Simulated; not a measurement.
A run of the program is set up as follows.

Contents of input.yaml:

```yaml
crystal:
  lattice:
    - [2.97732247, 0.0, 0.0]
    - [0.0, 2.97732247, 0.0]
    - [0.0, 0.0, 2.97732247]
  atoms:
    - { symbol: Rh, position: [0.5, 0.5, 0.5] }
    - { symbol: Al, position: [0.0, 0.0, 0.0] }
hamiltonian:
  xc: rpbe
  pseudopotentials: { kind: paw }
kpoints:
  mp_grid: { grid: [9, 9, 9] }
scf:
  occupations: { method: fermi_dirac, width: 0.05 }
output:
  forces: true
  stress: true
  eigenvalues: true
relax:
  f_tol: 0.01
  max_steps: 40
  cell: { stress_tol: 0.05 }
```

Potentials or basis: built-in PAW.

The run is started by

```console
$ dft run input.yaml --threads 2 --pin off --max-ram 5632MiB --backend cpu --events-out ev --progress --plain --runs-dir out
```

**Question.** Estimate the space group after relaxing (to 0.05 Å).

**Answer.** Pm-3m (No. 221).

**Question.** Predict the relaxed cell.

**Answer.** a = 3.019 Å, b = 3.019 Å, c = 3.019 Å, α = 90.00°, β = 90.00°, γ = 90.00°.

**Question.** What does it give for the relaxed volume?

**Answer.** 13.76 Å³/atom.

The path:
```
step  energy change (eV)  largest force (eV/Å)  volume (Å³)
   1              0.0000                0.0000        26.39
   2             -0.0276                0.0000        27.66
   3             -0.0282                0.0000        27.53
   4             -0.0282                0.0000        27.52
   5             -0.0289                0.0000        27.52
```

Caveat: the plane-wave basis is chosen anew once the cell has moved, so the energies of steps on either side of that aren't comparable; the PAW data sets come from PBE, with cores solved anew for the run's functional, which leaves a small shift of forces and pressure.

The RPBE cell relaxation behind this (2 atoms in its input) needed 2.2 s of wall time on 2 threads of Arm Neoverse V2, with a peak memory of 0.29 GiB. The host was shared, so the time is rough. The program was a development build.
